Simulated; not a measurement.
# Cu3N: maximally localised Wannier functions, part 2 of 4

Aim: build maximally localised Wannier functions for Cu3N from several sets of trial orbitals, and check spreads and centres, and how well the models interpolate the bands. The runs, in order: PBE, anion s p, 4×4×4; PBE, anion s p, 6×6×6; PBE, anion p, 4×4×4; PBE, metal d and anion p, 4×4×4; PBE, metal d, 4×4×4; r2SCAN, anion s p, 4×4×4; r2SCAN, anion p, 4×4×4; r2SCAN, metal d and anion p, 4×4×4; HSE06, anion s p, 4×4×4; HSE06, metal d, 4×4×4 (level, trial orbitals, Wannier mesh).

Plane waves, PAW; no spin polarisation. Earlier steps stand in the parts before.

## (5) PBE, metal d and anion p, 4×4×4

The COD entry's cell or inner coordinates are ideal or old and differ from later refinements, so a difference from it is no clean test against experiment.

input.yaml reads:

```yaml
crystal:
  lattice:
    - [3.7893700625, 0.0, 0.0]
    - [0.0, 3.7893700625, 0.0]
    - [0.0, 0.0, 3.7893700625]
  atoms:
    - { symbol: Cu, position: [0.5, 0.0, 0.0] }
    - { symbol: Cu, position: [0.0, 0.5, 0.0] }
    - { symbol: Cu, position: [0.0, 0.0, 0.5] }
    - { symbol: "N", position: [0.0, 0.0, 0.0] }
kpoints:
  mp_grid: { grid: [6, 6, 6] }
  band_path:
    path:
      - [[0.0, 0.0, 0.0], [1.895448506692e-51, 0.5, -2.964764896782e-35], [0.5, 0.5, -1.69415136959e-35], [0.0, 0.0, 0.0], [0.5, 0.5, 0.5], [1.895448506692e-51, 0.5, -2.964764896782e-35]]
      - [[0.5, 0.5, 0.5], [0.5, 0.5, -1.69415136959e-35]]
    npoints: 10
hamiltonian:
  xc: pbe
scf:
  occupations: { method: fermi_dirac, width: 0.02 }
  n_extra_bands: 6
output:
  forces: false
  stress: false
  eigenvalues: true
  wannier:
    kmesh: [4, 4, 4]
    projections: [{ species: Cu, l: d, shell: 3 }, { species: "N", l: p, shell: 2 }]
    minimise: true
    write_hr: true
    conv_tol: 1.0e-08
    max_iter: 3000
```

Command:

```sh
> dft run input.yaml --threads 4 --pin off --max-ram 3686MiB --backend cpu --events-out ev --progress --plain --runs-dir out
```

Log:

```text
Warning: RAYON_NUM_THREADS=4 ignored (pool sized by the plan → 4); use --threads N
scf.n_extra_bands = 6 over 31 filled bands (N_el = 62.0): the run solves 37 bands
Engine: dft, aarch64-unknown-linux-gnu
Pseudopotentials: kind: paw
Pseudopotential: Cu, paw, valence charge 19, recommended cutoff 420 eV (normal), Cu.paw
Pseudopotential: N, paw, valence charge 5, recommended cutoff 420 eV (normal), N.paw
Functional definition: PBE
  parameter kappa = 0.804
  parameter beta = 0.06672455060314922
  exchange = pbe_x(kappa = kappa, mu = beta*pi^2/3)
  correlation = pbe_c(beta = beta)
Crystal: 4 atoms, lattice volume = 54.413 Å³
Basis set: ecut = 420 eV, 1045 PW (Γ)
Bands: 37, of which v1, the nominal top of the filled ones, is band 31 counted from 1 (30 counted from 0)
Symmetry: 48 space group operations
Space group: Pm-3m (ITA 221), of the structure as read, at distance tolerance 3.8e-5 Å
k-points: 20 of 216
Non-local potential: Cu, projectors of the file, l = 0: 3, l = 1: 2, l = 2: 3, l = 3: 1
Non-local potential: N, projectors of the file, l = 0: 2, l = 1: 2, l = 2: 1
PAW form: soft (Blöchl's): semilocal exchange-correlation on the pseudo side does not see the compensation charge
PAW one-centre angular grid: Cu, 590 points (default); XC on 64 Gauss nodes
PAW one-centre angular grid: N, 110 points (default); XC on 64 Gauss nodes
Initial density: superposition of atomic densities (neutral atoms: chi_scale 0, normalization atom), corrected by the library's trained network
Initial wavefunctions: pseudopotential atomic-orbital guess
Functional: x = pbe(κ = 0.804, μ = 0.2195149727645171), c = pbe(β = 0.06672455060314922)
SCF iter   1: F=—  HF=-20258.306238 eV  |F-HF|=—  |Δ(HF+E_count)|=         —  Δρ=4.36e-3  dr2=5.95e-3  ethr=1.77e-3  ⟨swp⟩=5.5  Hψ=2524  notcnv=0
preconditioner: auto → Resta (q_TF=auto, 2.788 Å⁻¹)  ε∞=12.5  [insulator: Δε(μ)=0.140 eV  Ē_g=9.167 eV  σ=0.020 eV  W_gap=0.94  n_scr=18 (ndim 8)  ℏωp=31.0 eV  f_vac=0.117  D(μ)=0.08/eV (n_scr^D=0)  ε∞_Penn≈12.5]
SCF iter   2: F=—  HF=-20258.306315 eV  |F-HF|=—  |Δ(HF+E_count)|=   7.69e-5  Δρ=2.35e-3  dr2=1.14e-3  ethr=9.60e-6  ⟨swp⟩=2.0  Hψ=1383  notcnv=0  defer=29
SCF iter   3: F=—  HF=-20258.305900 eV  |F-HF|=—  |Δ(HF+E_count)|=   4.15e-4  Δρ=1.20e-3  dr2=4.98e-4  ethr=1.83e-6  ⟨swp⟩=2.0  Hψ=1335  notcnv=0  defer=29
SCF iter   4: F=—  HF=-20258.305910 eV  |F-HF|=—  |Δ(HF+E_count)|=   1.01e-5  Δρ=3.85e-4  dr2=4.64e-5  ethr=8.03e-7  ⟨swp⟩=2.1  Hψ=872  notcnv=0  defer=29
SCF iter   5: F=—  HF=-20258.305941 eV  |F-HF|=—  |Δ(HF+E_count)|=   3.04e-5  Δρ=1.92e-4  dr2=1.12e-5  ethr=7.48e-8  ⟨swp⟩=2.0  Hψ=1054  notcnv=0  defer=29
SCF iter   6: F=—  HF=-20258.305950 eV  |F-HF|=—  |Δ(HF+E_count)|=   9.45e-6  Δρ=4.05e-5  dr2=1.20e-6  ethr=1.81e-8  ⟨swp⟩=2.1  Hψ=1041  notcnv=0  defer=29
SCF iter   7: F=—  HF=-20258.305952 eV  |F-HF|=—  |Δ(HF+E_count)|=   1.47e-6  Δρ=2.54e-5  dr2=4.60e-7  ethr=1.93e-9  ⟨swp⟩=2.0  Hψ=960  notcnv=0  defer=29
SCF iter   8: F=-20258.305952 eV  HF=-20258.305952 eV  |F-HF|=8.85e-9  |Δ(HF+E_count)|=   4.28e-7  Δρ=4.58e-6  dr2=2.40e-8  ethr=1.61e-10  ⟨swp⟩=4.1  Hψ=2123  notcnv=0
SCF 1 converged in 8 iterations: F = -20258.305952 eV  dr2 = 2.40e-8
NSCF: frozen V_eff on 62 k-points
NSCF: frozen V_eff on 13 k-points
the Wannier pass solved 13 of the 64 points of its mesh, and has the states at the others by symmetry: states obtained by the crystal's operations at points that were solved too leave a residual of 3.49e-13 eV (read by the count's bands and the next), within 4.17e-6 eV
SCF converged after 8 iterations
Free energy (F): -20258.305952 eV
Harris-Foulkes:  -20258.305952 eV  (|F-HF|=8.85e-9)
Internal energy: -20258.305727 eV  (E = F + TS)
E sigma→0 (E₀):  -20258.305839 eV
Entropy (-TS):   -0.000225 eV (-0.056 meV/atom)
Fermi energy:    11.584357 eV
--- Per-component energies (eV) ---
  E_band       = -1373.429816
  E_kinetic    = 1028.950328
  E_local      = -15357.745315  (includes V_loc(G=0)·N_el)
  E_nonlocal   = 1225.476368
  E_hartree    = 6767.958114
  E_xc         = -325.771534
  E_vxc        = -419.121920  (∫ρ·V_xc dr)
  E_paw        = -5122.868930  (= ΣΔE_a)
  E_vpaw       = -1386.895101  (= ΣTr[D̂ρ^β])
  E_aug_tail   = 0.000787  (compensation charges beyond the density's cutoff)
  E_ewald      = -8474.305545
  E_smearing   = -0.000225  (= −TS)
  E_closure    = 0.000000  (closes the sum)
  Σ components = -20258.305952   (vs F -20258.305952, Δ=0.00e0)
--- Band table (eV; the first three rows and the last of 20) ---
  k-point 0: bands = ["-101.1228", "-101.1155", "-101.1155", "-58.7075", "-58.7075", "-58.7075", "-58.4074", "-58.4074", "-58.4074", "-58.4035", "-58.4035", "-58.4035", "-5.5453", "6.1187", "6.5956", "6.5956", "6.5956", "7.5476", "7.5476", "7.5476", "7.9781", "7.9781", "8.9245", "8.9245", "9.1281", "9.1281", "9.1281", "9.6679", "9.6679", "9.6679", "9.7189", "12.5782", "16.8525", "16.8525", "18.1122", "18.1122", "18.1122"]
  k-point 1: bands = ["-101.1224", "-101.1160", "-101.1156", "-58.7073", "-58.7073", "-58.7071", "-58.4079", "-58.4072", "-58.4072", "-58.4039", "-58.4039", "-58.4036", "-5.4434", "5.5451", "6.3325", "6.3325", "6.4965", "7.5763", "7.8036", "7.8036", "7.9911", "8.0964", "8.9267", "9.0982", "9.1306", "9.1306", "9.2194", "9.6482", "9.6681", "9.7463", "9.7463", "12.8646", "15.7873", "17.0222", "18.2453", "18.2453", "19.4304"]
  k-point 2: bands = ["-101.1213", "-101.1171", "-101.1156", "-58.7069", "-58.7069", "-58.7064", "-58.4088", "-58.4068", "-58.4068", "-58.4047", "-58.4047", "-58.4037", "-5.2239", "4.3452", "5.9963", "5.9963", "7.0194", "7.6374", "7.9655", "8.0906", "8.0906", "8.3882", "8.9268", "9.0346", "9.1349", "9.1349", "9.1668", "9.4582", "9.6683", "9.9518", "9.9518", "13.1632", "14.9764", "17.5693", "18.5512", "18.5512", "20.3319"]
  k-point 19: bands = ["-101.1180", "-101.1180", "-101.1180", "-58.7470", "-58.6855", "-58.6855", "-58.4238", "-58.4238", "-58.4238", "-58.3890", "-58.3890", "-58.3890", "-4.1830", "3.5564", "3.5564", "3.5564", "7.8155", "8.4474", "8.4474", "8.4474", "8.4777", "8.4777", "8.4777", "9.3272", "9.3272", "9.6291", "9.6291", "9.6291", "11.5257", "11.5257", "11.5257", "12.2367", "12.2367", "12.2367", "17.6612", "19.6248", "19.6248"]
Wannier search: line search 1 of at most 3000: gauge-dependent spread (as the search counts it) 1.4706931 Å², largest recent change 3.6e-1 Å² and fall left 3.6e-4 Å² against conv_tol 1.0e-8 Å², 0 stops escaped
```

Run time: 2.5 s. Hardware: 4 threads of Arm Neoverse V2, shared host; peak memory 0.34 GiB.

wannier.win names the bands that the functions span: 14-31 (counted from 1; 31 are filled).

The head of wannier.spreads.toml:

```toml
omega_i_ang2 = 12.610537658126518
omega_d_ang2 = 0.0000000000000000000000008632696232693224
omega_od_ang2 = 1.4640414129144192
omega_total_ang2 = 14.074579071040937
least_projectability = 0.44892488955289955
b_vectors_match_mmn = true
n_iter = 19
converged = true
rejected_fitted_steps = 0
```

The functions (centres in Å, on-site energies from the top of the filled bands):

```
 n      x      y      z  spread (Å²)  on-site (eV)  nearest atoms  distance (Å)
 1  1.895  0.000  0.000        0.805        -2.869            Cu1          0.00
 2  1.895  0.000  0.000        0.513        -2.851            Cu1          0.00
 3  1.895  0.000  0.000        0.501        -2.648            Cu1          0.00
 4  1.895  0.000  0.000        0.805        -2.869            Cu1          0.00
 5  1.895  0.000  0.000        0.513        -2.851            Cu1          0.00
 6  0.000  1.895  0.000        0.805        -2.869            Cu2          0.00
 7  0.000  1.895  0.000        0.501        -2.648            Cu2          0.00
 8  0.000  1.895  0.000        0.513        -2.851            Cu2          0.00
 9  0.000  1.895  0.000        0.805        -2.869            Cu2          0.00
10  0.000  1.895  0.000        0.513        -2.851            Cu2          0.00
11  0.000  0.000  1.895        0.805        -2.869            Cu3          0.00
12  0.000  0.000  1.895        0.513        -2.851            Cu3          0.00
13  0.000  0.000  1.895        0.513        -2.851            Cu3          0.00
14  0.000  0.000  1.895        0.805        -2.869            Cu3          0.00
15  0.000  0.000  1.895        0.501        -2.648            Cu3          0.00
16  0.000  0.000  0.000        1.555        -5.695             N4          0.00
17  0.000  0.000  0.000        1.555        -5.695             N4          0.00
18  0.000  0.000  0.000        1.555        -5.695             N4          0.00
```

The largest hoppings ⟨m, 0|H|n, R⟩, one of each Hermitian pair (signs follow the phases of the functions):

```
 m   n      R  distance (Å)  t (eV)
 2  16  1 0 0          1.89  -0.932
 2  16  0 0 0          1.89   0.932
12  17  0 0 1          1.89  -0.932
12  17  0 0 0          1.89   0.932
13  18  0 0 0          1.89   0.932
13  18  0 0 1          1.89  -0.932
 5  18  1 0 0          1.89  -0.932
 5  18  0 0 0          1.89   0.932
10  17  0 1 0          1.89  -0.932
10  17  0 0 0          1.89   0.932
 8  16  0 0 0          1.89   0.932
 8  16  0 1 0          1.89  -0.932
18  18  0 1 0          3.79   0.609
16  16  0 0 1          3.79   0.609
```

Interpolated bands at the corners of the path, eV from the top of the filled bands (the lowest 10 left out):

```
point    e11    e12    e13    e14    e15    e16    e17    e18
    Γ  -2.60  -2.40  -2.40  -2.40  -1.86  -1.86  -1.86  -1.81
    X  -2.60  -2.53  -2.39  -2.39  -2.22  -1.86  -1.45  -1.45
    M  -2.95  -2.51  -2.47  -2.46  -2.18  -1.09  -1.09  -0.71
    Γ  -2.60  -2.40  -2.40  -2.40  -1.86  -1.86  -1.86  -1.81
    R  -2.20  -2.20  -1.90  -1.90  -1.90   0.00   0.00   0.00
    X  -2.60  -2.53  -2.39  -2.39  -2.22  -1.86  -1.45  -1.45
    R  -2.20  -2.20  -1.90  -1.90  -1.90   0.00   0.00   0.00
    M  -2.95  -2.51  -2.47  -2.46  -2.18  -1.09  -1.09  -0.71
```

Along the path each interpolated band stays within 0.03, 0.02, 0.02, 0.02, 0.08, 0.03, 0.02, 0.03, 0.06, 0.06, 0.06, 0.06 and so on, 0.33 at most for the rest, eV of the nearest computed level, from the lowest band up.

## (6) PBE, metal d, 4×4×4

Edit input.yaml of step 5 so:

```diff
@@ -28,3 +28,3 @@
     kmesh: [4, 4, 4]
-    projections: [{ species: Cu, l: d, shell: 3 }, { species: "N", l: p, shell: 2 }]
+    projections: [{ species: Cu, l: d, shell: 3 }]
     minimise: true
@@ -33 +33,5 @@
     max_iter: 3000
+  write_density: true
+  write_potential: true
+  elf: true
+  volumetric_format: npy
```

Command:

```sh
> dft run input.yaml --threads 4 --pin off --max-ram 3686MiB --backend cpu --events-out ev --progress --plain --runs-dir out
```

Log:

```text
Warning: RAYON_NUM_THREADS=4 ignored (pool sized by the plan → 4); use --threads N
scf.n_extra_bands = 6 over 31 filled bands (N_el = 62.0): the run solves 37 bands
Engine: dft, aarch64-unknown-linux-gnu
Pseudopotentials: kind: paw
Pseudopotential: Cu, paw, valence charge 19, recommended cutoff 420 eV (normal), Cu.paw
Pseudopotential: N, paw, valence charge 5, recommended cutoff 420 eV (normal), N.paw
Functional definition: PBE
  parameter kappa = 0.804
  parameter beta = 0.06672455060314922
  exchange = pbe_x(kappa = kappa, mu = beta*pi^2/3)
  correlation = pbe_c(beta = beta)
Crystal: 4 atoms, lattice volume = 54.413 Å³
Basis set: ecut = 420 eV, 1045 PW (Γ)
Bands: 37, of which v1, the nominal top of the filled ones, is band 31 counted from 1 (30 counted from 0)
Symmetry: 48 space group operations
Space group: Pm-3m (ITA 221), of the structure as read, at distance tolerance 3.8e-5 Å
k-points: 20 of 216
Non-local potential: Cu, projectors of the file, l = 0: 3, l = 1: 2, l = 2: 3, l = 3: 1
Non-local potential: N, projectors of the file, l = 0: 2, l = 1: 2, l = 2: 1
PAW form: soft (Blöchl's): semilocal exchange-correlation on the pseudo side does not see the compensation charge
PAW one-centre angular grid: Cu, 590 points (default); XC on 64 Gauss nodes
PAW one-centre angular grid: N, 110 points (default); XC on 64 Gauss nodes
Initial density: superposition of atomic densities (neutral atoms: chi_scale 0, normalization atom), corrected by the library's trained network
Initial wavefunctions: pseudopotential atomic-orbital guess
Functional: x = pbe(κ = 0.804, μ = 0.2195149727645171), c = pbe(β = 0.06672455060314922)
SCF iter   1: F=—  HF=-20258.306238 eV  |F-HF|=—  |Δ(HF+E_count)|=         —  Δρ=4.36e-3  dr2=5.95e-3  ethr=1.77e-3  ⟨swp⟩=5.5  Hψ=2524  notcnv=0
preconditioner: auto → Resta (q_TF=auto, 2.788 Å⁻¹)  ε∞=12.5  [insulator: Δε(μ)=0.140 eV  Ē_g=9.167 eV  σ=0.020 eV  W_gap=0.94  n_scr=18 (ndim 8)  ℏωp=31.0 eV  f_vac=0.117  D(μ)=0.08/eV (n_scr^D=0)  ε∞_Penn≈12.5]
SCF iter   2: F=—  HF=-20258.306315 eV  |F-HF|=—  |Δ(HF+E_count)|=   7.69e-5  Δρ=2.35e-3  dr2=1.14e-3  ethr=9.60e-6  ⟨swp⟩=2.0  Hψ=1383  notcnv=0  defer=29
SCF iter   3: F=—  HF=-20258.305900 eV  |F-HF|=—  |Δ(HF+E_count)|=   4.15e-4  Δρ=1.20e-3  dr2=4.98e-4  ethr=1.83e-6  ⟨swp⟩=2.0  Hψ=1335  notcnv=0  defer=29
SCF iter   4: F=—  HF=-20258.305910 eV  |F-HF|=—  |Δ(HF+E_count)|=   1.01e-5  Δρ=3.85e-4  dr2=4.64e-5  ethr=8.03e-7  ⟨swp⟩=2.1  Hψ=872  notcnv=0  defer=29
SCF iter   5: F=—  HF=-20258.305941 eV  |F-HF|=—  |Δ(HF+E_count)|=   3.04e-5  Δρ=1.92e-4  dr2=1.12e-5  ethr=7.48e-8  ⟨swp⟩=2.0  Hψ=1054  notcnv=0  defer=29
SCF iter   6: F=—  HF=-20258.305950 eV  |F-HF|=—  |Δ(HF+E_count)|=   9.45e-6  Δρ=4.05e-5  dr2=1.20e-6  ethr=1.81e-8  ⟨swp⟩=2.1  Hψ=1041  notcnv=0  defer=29
SCF iter   7: F=—  HF=-20258.305952 eV  |F-HF|=—  |Δ(HF+E_count)|=   1.47e-6  Δρ=2.54e-5  dr2=4.60e-7  ethr=1.93e-9  ⟨swp⟩=2.0  Hψ=960  notcnv=0  defer=29
SCF iter   8: F=-20258.305952 eV  HF=-20258.305952 eV  |F-HF|=8.85e-9  |Δ(HF+E_count)|=   4.28e-7  Δρ=4.58e-6  dr2=2.40e-8  ethr=1.61e-10  ⟨swp⟩=4.1  Hψ=2123  notcnv=0
SCF 1 converged in 8 iterations: F = -20258.305952 eV  dr2 = 2.40e-8
NSCF: frozen V_eff on 62 k-points
NSCF: frozen V_eff on 13 k-points
the Wannier pass solved 13 of the 64 points of its mesh, and has the states at the others by symmetry: states obtained by the crystal's operations at points that were solved too leave a residual of 3.49e-13 eV (read by the count's bands and the next), within 4.17e-6 eV
SCF converged after 8 iterations
Free energy (F): -20258.305952 eV
Harris-Foulkes:  -20258.305952 eV  (|F-HF|=8.85e-9)
Internal energy: -20258.305727 eV  (E = F + TS)
E sigma→0 (E₀):  -20258.305839 eV
Entropy (-TS):   -0.000225 eV (-0.056 meV/atom)
Fermi energy:    11.584357 eV
--- Per-component energies (eV) ---
  E_band       = -1373.429816
  E_kinetic    = 1028.950328
  E_local      = -15357.745315  (includes V_loc(G=0)·N_el)
  E_nonlocal   = 1225.476368
  E_hartree    = 6767.958114
  E_xc         = -325.771534
  E_vxc        = -419.121920  (∫ρ·V_xc dr)
  E_paw        = -5122.868930  (= ΣΔE_a)
  E_vpaw       = -1386.895101  (= ΣTr[D̂ρ^β])
  E_aug_tail   = 0.000787  (compensation charges beyond the density's cutoff)
  E_ewald      = -8474.305545
  E_smearing   = -0.000225  (= −TS)
  E_closure    = 0.000000  (closes the sum)
  Σ components = -20258.305952   (vs F -20258.305952, Δ=0.00e0)
--- Band table (eV; the first three rows and the last of 20) ---
  k-point 0: bands = ["-101.1228", "-101.1155", "-101.1155", "-58.7075", "-58.7075", "-58.7075", "-58.4074", "-58.4074", "-58.4074", "-58.4035", "-58.4035", "-58.4035", "-5.5453", "6.1187", "6.5956", "6.5956", "6.5956", "7.5476", "7.5476", "7.5476", "7.9781", "7.9781", "8.9245", "8.9245", "9.1281", "9.1281", "9.1281", "9.6679", "9.6679", "9.6679", "9.7189", "12.5782", "16.8525", "16.8525", "18.1122", "18.1122", "18.1122"]
  k-point 1: bands = ["-101.1224", "-101.1160", "-101.1156", "-58.7073", "-58.7073", "-58.7071", "-58.4079", "-58.4072", "-58.4072", "-58.4039", "-58.4039", "-58.4036", "-5.4434", "5.5451", "6.3325", "6.3325", "6.4965", "7.5763", "7.8036", "7.8036", "7.9911", "8.0964", "8.9267", "9.0982", "9.1306", "9.1306", "9.2194", "9.6482", "9.6681", "9.7463", "9.7463", "12.8646", "15.7873", "17.0222", "18.2453", "18.2453", "19.4304"]
  k-point 2: bands = ["-101.1213", "-101.1171", "-101.1156", "-58.7069", "-58.7069", "-58.7064", "-58.4088", "-58.4068", "-58.4068", "-58.4047", "-58.4047", "-58.4037", "-5.2239", "4.3452", "5.9963", "5.9963", "7.0194", "7.6374", "7.9655", "8.0906", "8.0906", "8.3882", "8.9268", "9.0346", "9.1349", "9.1349", "9.1668", "9.4582", "9.6683", "9.9518", "9.9518", "13.1632", "14.9764", "17.5693", "18.5512", "18.5512", "20.3319"]
  k-point 19: bands = ["-101.1180", "-101.1180", "-101.1180", "-58.7470", "-58.6855", "-58.6855", "-58.4238", "-58.4238", "-58.4238", "-58.3890", "-58.3890", "-58.3890", "-4.1830", "3.5564", "3.5564", "3.5564", "7.8155", "8.4474", "8.4474", "8.4474", "8.4777", "8.4777", "8.4777", "9.3272", "9.3272", "9.6291", "9.6291", "9.6291", "11.5257", "11.5257", "11.5257", "12.2367", "12.2367", "12.2367", "17.6612", "19.6248", "19.6248"]
Wannier search: line search 1 of at most 3000: gauge-dependent spread (as the search counts it) 0.3836189 Å², largest recent change 6.2e-2 Å² and fall left 3.6e-5 Å² against conv_tol 1.0e-8 Å², 0 stops escaped
```

Run time: 2.5 s. Hardware: 4 threads of Arm Neoverse V2, shared host; peak memory 0.34 GiB.

wannier.win names the bands that the functions span: combinations of 14-31 (counted from 1; 31 are filled). Combinations are drawn from entangled bands, so such a model needn't follow any one band.

The head of wannier.spreads.toml:

```toml
omega_i_ang2 = 10.338818799099393
omega_d_ang2 = 0.00000000000000000000000025886412801075215
omega_od_ang2 = 0.37870624196854685
omega_total_ang2 = 10.71752504106794
least_projectability = 0.44892488955289966
b_vectors_match_mmn = true
n_iter = 19
converged = true
rejected_fitted_steps = 0
```

The functions (centres in Å, on-site energies from the top of the filled bands):

```
 n      x      y      z  spread (Å²)  on-site (eV)  nearest atoms  distance (Å)
 1  1.895  0.000  0.000        0.851        -3.021            Cu1          0.00
 2  1.895  0.000  0.000        0.682        -2.950            Cu1          0.00
 3  1.895  0.000  0.000        0.506        -2.651            Cu1          0.00
 4  1.895  0.000  0.000        0.851        -3.021            Cu1          0.00
 5  1.895  0.000  0.000        0.682        -2.950            Cu1          0.00
 6  0.000  1.895  0.000        0.851        -3.021            Cu2          0.00
 7  0.000  1.895  0.000        0.506        -2.651            Cu2          0.00
 8  0.000  1.895  0.000        0.682        -2.950            Cu2          0.00
 9  0.000  1.895  0.000        0.851        -3.021            Cu2          0.00
10  0.000  1.895  0.000        0.682        -2.950            Cu2          0.00
11  0.000  0.000  1.895        0.851        -3.021            Cu3          0.00
12  0.000  0.000  1.895        0.682        -2.950            Cu3          0.00
13  0.000  0.000  1.895        0.682        -2.950            Cu3          0.00
14  0.000  0.000  1.895        0.851        -3.021            Cu3          0.00
15  0.000  0.000  1.895        0.506        -2.651            Cu3          0.00
```

The largest hoppings ⟨m, 0|H|n, R⟩, one of each Hermitian pair (signs follow the phases of the functions):

```
 m   n       R  distance (Å)  t (eV)
11  14   0 0 0          0.00   0.287
 6   9   0 0 0          0.00  -0.287
 1   4   0 0 0          0.00   0.287
10   5   0 1 0          2.68  -0.229
 5  10   1 0 0          2.68  -0.229
 8  13  0 1 -1          2.68  -0.229
 8  13   0 0 0          2.68  -0.229
 2  12   1 0 0          2.68  -0.229
```

Interpolated bands at the corners of the path, eV from the top of the filled bands (the lowest 7 left out):

```
point     e8     e9    e10    e11    e12    e13    e14    e15
    Γ  -2.60  -2.40  -2.40  -2.40  -1.86  -1.86  -1.86  -1.81
    X  -2.60  -2.53  -2.39  -2.39  -2.38  -2.38  -2.22  -1.86
    M  -3.08  -3.00  -2.75  -2.75  -2.51  -2.47  -2.46  -2.18
    Γ  -2.60  -2.40  -2.40  -2.40  -1.86  -1.86  -1.86  -1.81
    R  -3.05  -3.05  -3.05  -2.20  -2.20  -1.90  -1.90  -1.90
    X  -2.60  -2.53  -2.39  -2.39  -2.38  -2.38  -2.22  -1.86
    R  -3.05  -3.05  -3.05  -2.20  -2.20  -1.90  -1.90  -1.90
    M  -3.08  -3.00  -2.75  -2.75  -2.51  -2.47  -2.46  -2.18
```

Along the path each interpolated band stays within 2.05, 2.02, 2.09, 0.11, 0.08, 0.13, 0.20, 0.10, 0.04, 0.21, 0.23, 0.09 and so on, 0.24 at most for the rest, eV of the nearest computed level, from the lowest band up.

Misses of an eV or more mean that the model does not follow those bands.

(Part 2 of 4 ends here.)
